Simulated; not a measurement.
# Cu2O: a line through a two-coordinate scan

An exercise on one series of results from a longer session: the logs are not shown, and one member is left open.

The COD entry's cell or inner coordinates are ideal or old and differ from later refinements, so a difference from it is no clean test against experiment.

Program: an electronic-structure code. Level of theory: DFT PBE+U, scalar-relativistic, plane waves, PAW. These are calculated values, not measurements.

17 further runs of the same task are left out: 17 set aside as unsound or not needed. Runs told in other sessions of the task aren't counted.

## The structure to begin with

It takes space group Pn-3m (No. 224, cubic). Conventional cell: a = 4.332 Å, b = 4.332 Å, c = 4.332 Å, α = 90.00°, β = 90.00°, γ = 90.00°. Cu (site symmetry -3m) has 2 O at 1.88 Å in its first shell of neighbours. Around O (site symmetry -43m) lie 4 Cu at 1.88 Å.

As a file:

```cif
data_structure
_symmetry_space_group_name_H-M 'P 1'
_symmetry_Int_Tables_number 1
_cell_length_a 4.3321
_cell_length_b 4.3321
_cell_length_c 4.3321
_cell_angle_alpha 90.000
_cell_angle_beta 90.000
_cell_angle_gamma 90.000
_cell_volume 81.30
loop_
_atom_site_label
_atom_site_type_symbol
_atom_site_fract_x
_atom_site_fract_y
_atom_site_fract_z
_atom_site_occupancy
Cu1 Cu 0.25000 0.25000 0.25000 1
Cu2 Cu 0.25000 0.75000 0.75000 1
Cu3 Cu 0.75000 0.75000 0.25000 1
Cu4 Cu 0.75000 0.25000 0.75000 1
O1 O 0.00000 0.00000 0.00000 1
O2 O 0.50000 0.50000 0.50000 1
```

It is the result of an earlier relaxation at this level (volume 13.55 Å³/atom; gap on the mesh: 0.68 eV).

## Plan of the line

The energy is mapped over volume and the cell's shape.

First coordinate, volume per atom: 7 values from 11.38 to 15.72 Å³. Second coordinate, c/a of the conventional cell: 7 values from 0.834 to 1.200.

Nothing else is relaxed (symmetry fixes all fractional coordinates). Energies count from the relaxed crystal. Points are written as (first, second).

The first run:

Contents of input.yaml:

```yaml
crystal:
  lattice:
    - [4.1710431824, 0.0, 0.0]
    - [0.0, 4.1710431824, 0.0]
    - [0.0, 0.0, 3.925368739]
  atoms:
    - { symbol: Cu, position: [0.25, 0.25, 0.25] }
    - { symbol: Cu, position: [0.25, 0.75, 0.75] }
    - { symbol: Cu, position: [0.75, 0.75, 0.25] }
    - { symbol: Cu, position: [0.75, 0.25, 0.75] }
    - { symbol: O, position: [0.0, 0.0, 0.0] }
    - { symbol: O, position: [0.5, 0.5, 0.5] }
basis:
  ecutwfc: 520.0
kpoints:
  mp_grid: { grid: [8, 8, 8] }
hamiltonian:
  xc: pbe
  pseudopotentials: { kind: paw, paw: { folder: soft_1 } }
  hubbard: { sites: [{ species: Cu, l: d, u_eff: 4.0 }] }
scf:
  occupations: { method: gaussian, width: 0.05 }
output:
  forces: true
  stress: true
  eigenvalues: true
```

Started as:

```sh
dft run input.yaml --threads 2 --pin off --max-ram 4096MiB --backend cpu --events-out ev --progress --plain --runs-dir out
```

Among the steps run: The run at (11.38 Å³, 0.941); Grid point (12.11 Å³, 0.941); The run at (12.83 Å³, 0.941); Point (13.55 Å³, 0.941); Point (14.27 Å³, 0.941); Grid point (15.00 Å³, 0.941).

One table of the session follows, with a row left open; its other results are not shown here.

| volume per atom (Å³) | energy (meV/atom) | slope (meV/atom per Å³) | pressure (GPa) | band gap on the k-mesh (eV) |
| --- | --- | --- | --- | --- |
| 11.38 | 152 | −166 | 26.6 | 0.99 |
| 12.11 | 61 | −92 | 14.8 | 0.82 |
| 12.83 | 14 | −39 | 6.2 | 0.68 |
| 13.55 | ? | ? | ? | ? |
| 14.27 | 13 | 30 | −4.7 | 0.46 |
| 15.00 | 42 | 51 | −8.1 | 0.38 |
| 15.72 | 85 | 66 | −10.6 | 0.30 |

Q: Estimate the row for volume per atom (Å³) = 13.55 from the others.

Worked estimate for «energy (meV/atom)». A straight line through the neighbours (12.83, 14) and (14.27, 13) gives 14 + (13 − 14) × (13.55 − 12.83) / (14.27 − 12.83) = 13.5; a parabola fitted to 4 rows on both sides gives 1.0.

The run gave: energy (meV/atom): 1.3; slope (meV/atom per Å³): 1; pressure (GPa): −0.1; band gap on the k-mesh (eV): 0.56. In «energy (meV/atom)» the line misses by +12.2 and the parabola by -0.3.

Energies count from the relaxed crystal. Rows without a step come from runs not printed here or follow by symmetry.

In words: The lowest point computed on the line is at 13.55 Å³, 1.3 meV/atom from the zero. V·d²E/dV² there is about 100 GPa, a bulk modulus under this line's constraint. The well is lopsided: two grid steps out, the energy rises by 59 meV/atom towards smaller values and 41 meV/atom towards larger ones. The highest point computed, at 11.38 Å³, lies 151 meV/atom above the lowest.

Timing: 7 of the runs behind this (inputs of 6 atoms) needed 29 s to 26 min of wall time each (median 33 s), on 2 threads of Arm Neoverse N1. The hosts were shared, so the times are rough. The program was a development build.
